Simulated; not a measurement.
# Ti2Co (Fd-3m): settings compared

The runs below take Ti2Co through relaxation of cell and atoms, with LDA, r2SCAN.

All numbers are computed with an electronic-structure code; they aren't measurements. Logs are shortened: lines on timing, memory, paths and dates and some standing lists are left out, and cuts for length are marked.

## Step 1: The structure

It takes space group Fd-3m (No. 227, cubic). Conventional cell: a = 6.730 Å, b = 6.730 Å, c = 6.730 Å, α = 90.00°, β = 90.00°, γ = 90.00°. Co (site symmetry -43m) is surrounded by 12 Ti at 2.79 Å and 4 Co at 2.91 Å. Ti (site symmetry -3m) is surrounded by 6 Ti at 2.38 Å.

## Step 2: Relaxation of cell and atoms, LDA, collinear spin, ferromagnetic start

input.yaml reads:

```yaml
crystal:
  lattice:
    - [0.0, 3.365, 3.365]
    - [3.365, 0.0, 3.365]
    - [3.365, 3.365, 0.0]
  atoms:
    - { symbol: Co, position: [0.75, 0.75, 0.75], spin: 2.0 }
    - { symbol: Co, position: [0.5, 0.5, 0.5], spin: 2.0 }
    - { symbol: Ti, position: [0.125, 0.625, 0.125], spin: 1.0 }
    - { symbol: Ti, position: [0.125, 0.125, 0.625], spin: 1.0 }
    - { symbol: Ti, position: [0.625, 0.125, 0.125], spin: 1.0 }
    - { symbol: Ti, position: [0.125, 0.125, 0.125], spin: 1.0 }
hamiltonian:
  xc: lda
  pseudopotentials: { kind: paw }
magnetization:
  spin_polarized: true
kpoints:
  mp_grid: { grid: [7, 7, 7] }
scf:
  occupations: { method: fermi_dirac, width: 0.05 }
output:
  forces: true
  stress: true
  eigenvalues: true
relax:
  f_tol: 0.01
  max_steps: 40
  cell: { stress_tol: 0.05 }
```

Potentials or basis: built-in PAW.

The run is started by

```bash
$ dft run input.yaml --threads 2 --pin off --max-ram 5632MiB --backend cpu --events-out ev --progress --plain --runs-dir out
```

The log of the run:

```text
Warning: RAYON_NUM_THREADS=2 ignored (pool sized by the plan → 2); use --threads N
Engine: dft, aarch64-unknown-linux-gnu
Pseudopotentials: kind: paw
Pseudopotential: Co, paw, valence charge 17, recommended cutoff 420 eV (normal), Co.paw
Pseudopotential: Ti, paw, valence charge 12, recommended cutoff 420 eV (normal), Ti.paw
Functional definition: SPW92
  exchange = slater_x
  correlation = pw_c
Crystal: 6 atoms, lattice volume = 76.205 Å³
Basis set: ecut = 420 eV, 1459 PW (Γ)
Bands: 54, of which v1, the nominal top of the filled ones, is band 41 counted from 1 (40 counted from 0)
Symmetry: 48 space group operations
Space group: Fd-3m (ITA 227), of the structure as read, at distance tolerance 4.2e-5 Å
Magnetic group: BNS 227.128 (UNI 1630), of the structure as read, at distance tolerance 4.2e-5 Å
k-points: 20 of 343
Non-local potential: Co, projectors of the file, l = 0: 3, l = 1: 2, l = 2: 3, l = 3: 1
Non-local potential: Ti, projectors of the file, l = 0: 3, l = 1: 2, l = 2: 3, l = 3: 1
PAW form: soft (Blöchl's): semilocal exchange-correlation on the pseudo side does not see the compensation charge
PAW frozen core: Co, regenerated for the run's functional, and the local potential with it (the file was generated under x = pbe(κ = 0.804, μ = 0.2195149727645171), c = pbe(β = 0.06672455060314922))
PAW frozen core: Ti, regenerated for the run's functional, and the local potential with it (the file was generated under x = pbe(κ = 0.804, μ = 0.2195149727645171), c = pbe(β = 0.06672455060314922))
PAW one-centre angular grid: Co, 590 points (default); XC on 64 Gauss nodes
PAW one-centre angular grid: Ti, 590 points (default); XC on 64 Gauss nodes
Initial density: superposition of atomic densities (chi_scale 0.1, normalization cell)
Starting moments: Σ|m| = 8 μB on 6 of 6 sites
Initial wavefunctions: pseudopotential atomic-orbital guess
Functional: x = slater, c = lda
SCF iter   1: F=—  HF=-19918.325962 eV  |F-HF|=—  |Δ(HF+E_count)|=         —  Δρ=8.21e-2 (↑8.21e-2 ↓4.56e-2)  dr2=8.11e0  dr2_m=8.50e-1  M=5.152 μB ∫|m|=5.292 μB  β_m=0.30  ethr=3.10e-3  ⟨swp⟩=5.0  Hψ=6631  notcnv=0
Mixer restart at iter 1: flushing history
preconditioner: auto → Kerker (q_TF=auto, 2.762 Å⁻¹)  [metal: Δε(μ)=0.040 eV  Ē_g=4.947 eV  σ=0.050 eV  W_gap=0.19  n_scr=26 (ndim 8)  ℏωp=24.8 eV  f_vac=0.000  D(μ)=5.29/eV (n_scr^D=58)]
[... 154 lines left out ...]
  E_local      = -9267.535535  (includes V_loc(G=0)·N_el)
  E_nonlocal   = 970.923911
  E_hartree    = 3906.570861
  E_xc         = -707.174414
  E_vxc        = -902.775025  (∫ρ·V_xc dr)
  E_paw        = -6905.126223  (= ΣΔE_a)
  E_vpaw       = -1671.522749  (= ΣTr[D̂ρ^β])
  E_aug_tail   = 0.000445  (compensation charges beyond the density's cutoff)
  E_ewald      = -9945.597943
  E_core_change = 2.140303  (= ΣΔE_core)
  E_smearing   = -0.080880  (= −TS)
  E_closure    = -0.000000  (closes the sum)
  Σ components = -19924.455463   (vs F -19924.455463, Δ=0.00e0)
--- Forces (eV/Å), atoms counted from 1 ---
  atom   1  Co     0.00000000    -0.00000000    -0.00000000
  atom   2  Co    -0.00000000     0.00000000     0.00000000
  atom   3  Ti    -0.00000000     0.00000000    -0.00000000
  atom   4  Ti    -0.00000000     0.00000000    -0.00000000
  atom   5  Ti    -0.00000000     0.00000000     0.00000000
  atom   6  Ti     0.00000000    -0.00000000     0.00000000
  max |Σ_I F_I| component: 6.94e-18 eV/Å
--- Stress (GPa, compression-positive) ---
        0.004308       0.000000      -0.000000
        0.000000       0.004308       0.000000
       -0.000000       0.000000       0.004308
  P = ⅓ Tr σ = 0.0043 GPa (0.043 kbar)
--- Band table (eV; the first three rows and the last of 40) ---
  k-point 0 ↑: bands = ["-78.2349", "-78.2319", "-41.9011", "-41.9011", "-41.9011", "-41.8885", "-41.8885", "-41.8885", "-40.0033", "-39.3939", "-39.3939", "-39.3939", "-18.1608", "-16.9071", "-16.9071", "-16.9071", "-16.5057", "-16.5057", "-15.5723", "-15.5723", "-15.5723", "-15.3514", "-15.3514", "-15.3514", "9.3805", "11.5992", "13.2103", "13.2103", "13.2103", "13.6085", "13.6085", "13.6085", "14.1060", "14.1060", "14.4974", "14.4974", "14.4974", "14.6129", "14.6129", "15.6195", "15.6195", "15.6195", "15.6707", "15.6707", "19.4720", "19.4720", "19.4720", "19.7108", "19.7430", "19.7430", "19.7430", "19.9402", "19.9402", "20.0805"]
  k-point 1 ↑: bands = ["-78.2347", "-78.2320", "-41.9014", "-41.9014", "-41.9010", "-41.8889", "-41.8883", "-41.8883", "-39.9818", "-39.4176", "-39.3941", "-39.3941", "-18.0815", "-16.8873", "-16.8706", "-16.8706", "-16.4875", "-16.4875", "-15.6206", "-15.6206", "-15.5722", "-15.4724", "-15.3657", "-15.3657", "9.6120", "11.7924", "13.2623", "13.2623", "13.2762", "13.3164", "13.6924", "13.6924", "14.1539", "14.1539", "14.5331", "14.5331", "14.5590", "14.6611", "14.6611", "15.5879", "15.6137", "15.6137", "15.7575", "15.7575", "18.7964", "19.0034", "19.0034", "19.4316", "19.4388", "19.4388", "19.4420", "19.7447", "19.7447", "20.4811"]
  k-point 2 ↑: bands = ["-78.2345", "-78.2323", "-41.9018", "-41.9018", "-41.9010", "-41.8895", "-41.8879", "-41.8879", "-39.9255", "-39.4788", "-39.3944", "-39.3944", "-17.8872", "-16.8058", "-16.7923", "-16.7923", "-16.4125", "-16.4125", "-15.7970", "-15.7730", "-15.7730", "-15.5719", "-15.3847", "-15.3847", "10.2670", "12.2027", "12.8252", "13.3740", "13.3740", "13.4167", "13.8909", "13.8909", "14.1684", "14.1684", "14.5505", "14.6748", "14.6748", "14.8471", "14.8471", "15.4924", "15.5322", "15.5322", "16.1548", "16.1548", "17.5825", "18.0379", "18.0379", "18.3555", "19.1717", "19.1717", "19.3760", "19.7128", "19.7128", "20.3005"]
  k-point 19 ↓: bands = ["-77.6135", "-77.6131", "-41.3031", "-41.3021", "-41.2947", "-41.2920", "-41.2847", "-41.2844", "-39.7364", "-39.6530", "-39.3850", "-39.3847", "-17.2639", "-16.9759", "-16.5621", "-16.5335", "-16.3496", "-16.3031", "-16.0676", "-16.0638", "-15.8393", "-15.7699", "-15.6011", "-15.4754", "12.2264", "12.4061", "13.0904", "13.4272", "14.0304", "14.1153", "14.3395", "14.3539", "14.4752", "14.7022", "14.8304", "14.9412", "15.0330", "15.3162", "15.3730", "15.5408", "15.6128", "15.6943", "16.5434", "16.6276", "16.6538", "17.2152", "17.2316", "17.7714", "18.1975", "18.4856", "18.5381", "18.6958", "19.4889", "19.5988"]
--- Relaxed structure (5 steps of the walk, 5 accepted, 2 SCFs on fresh bases) ---
  F+E_penalty+E_count = -19924.45546280 eV   max|allowed force component| = 3.816e-17 eV/Å   (the final SCF, on the basis selected at the relaxed cell)
  cell:  # Å, volume = 80.8768 Å³
    - [3.009454106928958e-34, 3.4324003825104046, 3.4324003825104046]
    - [3.4324003825104046, -4.872449506456408e-34, 3.4324003825104046]
    - [3.4324003825104046, 3.4324003825104046, -3.980759400699683e-35]
  atoms:
    - { symbol: Co, position: [0.7499999999999999, 0.7499999999999999, 0.7499999999999999] }
    - { symbol: Co, position: [0.5, 0.5, 0.5] }
    - { symbol: Ti, position: [0.125, 0.6250000000000001, 0.12499999999999994] }
    - { symbol: Ti, position: [0.125, 0.125, 0.6250000000000001] }
    - { symbol: Ti, position: [0.6250000000000001, 0.125, 0.12499999999999994] }
    - { symbol: Ti, position: [0.125, 0.125, 0.125] }
```

Wall time 60 s (2 threads of Arm Neoverse V2, shared host); peak memory 0.47 GiB.

Results:

```yaml
Free_energy: -19924.4555 eV
Relaxed_volume: 13.48 Å³/atom
Relaxed_cell: a = 4.854 Å, b = 4.854 Å, c = 4.854 Å, α = 60.00°, β = 60.00°, γ = 60.00°
Space_group_after_relaxing_to_0.05_Å: Fd-3m (No. 227)
Energy_gained_by_relaxing: 21.0 meV/atom
Ionic_steps: 7
Pressure_after_relaxing: 0.0 GPa
Band_gap_on_the_k_mesh: none (metal or under the smearing width)
Net_moment: 1.06 μB per cell
Absolute_moment: 1.38 μB per cell
Site_moments: Co +0.55; Ti +0.01 μB
```

Step by step:
```csv
step,energy change (eV),largest force (eV/Å),volume (Å³)
1,0.0000,0.0000,76.21
2,-0.1084,0.0000,79.22
3,-0.1210,0.0000,80.67
4,-0.1210,0.0000,80.79
5,-0.1261,0.0000,80.79
6,-0.1261,0.0000,80.88
7,-0.1261,0.0000,80.88
```

Final structure:
```xyz
6
Lattice="0.0000 3.4324 3.4324 3.4324 0.0000 3.4324 3.4324 3.4324 0.0000" Properties=species:S:1:pos:R:3 pbc="T T T"
Co    5.1486    5.1486    5.1486
Co    3.4324    3.4324    3.4324
Ti    2.5743    0.8581    2.5743
Ti    2.5743    2.5743    0.8581
Ti    0.8581    2.5743    2.5743
Ti    0.8581    0.8581    0.8581
```

Levels at points of the mesh, in eV from the Fermi level:
Spin up:
| k point | band 39 | band 40 | band 41 | band 42 | band 43 | band 44 | band 45 | band 46 |
| --- | --- | --- | --- | --- | --- | --- | --- | --- |
| (0.00, 0.00, 0.00) | -1.11 | -0.11 | -0.11 | -0.11 | -0.06 | -0.06 | 3.74 | 3.74 |
Spin down:
| k point | band 37 | band 38 | band 39 | band 40 | band 41 | band 42 | band 43 | band 44 |
| --- | --- | --- | --- | --- | --- | --- | --- | --- |
| (0.00, 0.00, 0.00) | -0.79 | -0.79 | -0.79 | 0.18 | 0.18 | 0.19 | 0.19 | 0.19 |

Caveat: the plane-wave basis is chosen anew once the cell has moved, so the energies of steps on either side of that aren't comparable; the PAW data sets come from PBE, with cores solved anew for the run's functional, which leaves a small shift of forces and pressure; the starting moments weren't kept.

## Step 3: Relaxation of cell and atoms, r2SCAN, collinear spin, ferromagnetic start

input.yaml, as its differences from that of step 2:

```diff
@@ -13,3 +13,3 @@
 hamiltonian:
-  xc: lda
+  xc: r2scan
   pseudopotentials: { kind: paw }
```

Potentials or basis: built-in PAW.

The run is started by

```bash
$ dft run input.yaml --threads 2 --pin off --max-ram 5632MiB --backend cpu --events-out ev --progress --plain --runs-dir out
```

The log of the run:

```text
Warning: RAYON_NUM_THREADS=2 ignored (pool sized by the plan → 2); use --threads N
[... 2 set-up lines as earlier in the session ...]
Pseudopotential: Co, paw, valence charge 17, recommended cutoff 500 eV (meta_gga), Co.paw
Pseudopotential: Ti, paw, valence charge 12, recommended cutoff 500 eV (meta_gga), Ti.paw
Functional definition: r2SCAN
  parameter k0 = 0.174
  parameter k1 = 0.065
  parameter a1 = 4.9479
[... 203 lines left out ...]
  k-point 19 ↓: bands = ["-82.7193", "-82.7191", "-44.5528", "-44.5514", "-44.5461", "-44.5443", "-44.5392", "-44.5391", "-44.0880", "-44.0332", "-43.8578", "-43.8576", "-19.9379", "-19.7284", "-19.5192", "-19.5103", "-19.3512", "-19.3400", "-19.1636", "-19.1608", "-19.0196", "-18.9612", "-18.7138", "-18.6444", "10.2316", "10.5393", "11.2483", "11.8104", "12.6687", "12.6957", "12.9864", "13.1143", "13.3955", "13.4258", "13.5479", "13.5937", "13.6661", "13.8250", "14.5080", "14.5394", "14.6836", "14.7122", "15.5989", "15.6244", "15.6842", "16.0406", "16.1399", "16.3818", "16.9095", "16.9318", "17.1014", "17.3210", "17.9134", "17.9464"]
--- Relaxed structure (5 steps of the walk, 5 accepted, 1 SCFs on fresh bases) ---
  F+E_penalty+E_count = -20277.64866630 eV   max|allowed force component| = 7.180e-18 eV/Å   (the final SCF, on the basis selected at the relaxed cell)
  cell:  # Å, volume = 90.6146 Å³
    - [-1.082766571388314e-33, 3.5649715907909223, 3.5649715907909223]
    - [3.5649715907909223, -5.795985543438721e-34, 3.5649715907909223]
    - [3.5649715907909223, 3.5649715907909223, -2.1018409635694307e-34]
  atoms:
    - { symbol: Co, position: [0.75, 0.75, 0.75] }
    - { symbol: Co, position: [0.5, 0.5, 0.5] }
    - { symbol: Ti, position: [0.125, 0.6250000000000001, 0.12499999999999994] }
    - { symbol: Ti, position: [0.125, 0.125, 0.6250000000000001] }
    - { symbol: Ti, position: [0.6250000000000001, 0.125, 0.12499999999999994] }
    - { symbol: Ti, position: [0.125, 0.125, 0.125] }
```

Wall time 1.9 min (2 threads of Arm Neoverse V2, shared host); peak memory 0.82 GiB.

Results:

| Property | Result |
| --- | --- |
| Free energy | -20277.6487 eV |
| Relaxed volume | 15.10 Å³/atom |
| Relaxed cell | a = 5.042 Å, b = 5.042 Å, c = 5.042 Å, α = 60.00°, β = 60.00°, γ = 60.00° |
| Space group after relaxing (to 0.05 Å) | Fd-3m (No. 227) |
| Energy gained by relaxing | 157.9 meV/atom |
| Ionic steps | 6 |
| Pressure after relaxing | 0.0 GPa |
| Band gap on the k mesh | none (metal or under the smearing width) |
| Net moment | 4.89 μB per cell |
| Absolute moment | 6.11 μB per cell |
| Site moments | Co +1.77; Ti +0.38 μB |

The path:
```
step  energy change (eV)  largest force (eV/Å)  volume (Å³)
   1              0.0000                0.0000        76.21
   2             -0.7844                0.0000        84.31
   3             -0.9279                0.0000        89.30
   4             -0.9331                0.0000        90.48
   5             -0.9331                0.0000        90.61
   6             -0.9473                0.0000        90.61
```

Final structure:
```cif
data_structure
_symmetry_space_group_name_H-M 'P 1'
_symmetry_Int_Tables_number 1
_cell_length_a 5.0416
_cell_length_b 5.0416
_cell_length_c 5.0416
_cell_angle_alpha 60.000
_cell_angle_beta 60.000
_cell_angle_gamma 60.000
_cell_volume 90.61
loop_
_atom_site_label
_atom_site_type_symbol
_atom_site_fract_x
_atom_site_fract_y
_atom_site_fract_z
_atom_site_occupancy
Co1 Co 0.75000 0.75000 0.75000 1
Co2 Co 0.50000 0.50000 0.50000 1
Ti1 Ti 0.12500 0.62500 0.12500 1
Ti2 Ti 0.12500 0.12500 0.62500 1
Ti3 Ti 0.62500 0.12500 0.12500 1
Ti4 Ti 0.12500 0.12500 0.12500 1
```

Caveat: the magnetic or orbital state may not be the lowest; the volume moved by over 15 %; the plane-wave basis is chosen anew once the cell has moved, so the energies of steps on either side of that aren't comparable; the PAW data sets come from PBE, with cores solved anew for the run's functional, which leaves a small shift of forces and pressure. Zero-point motion and thermal expansion aren't in these numbers.
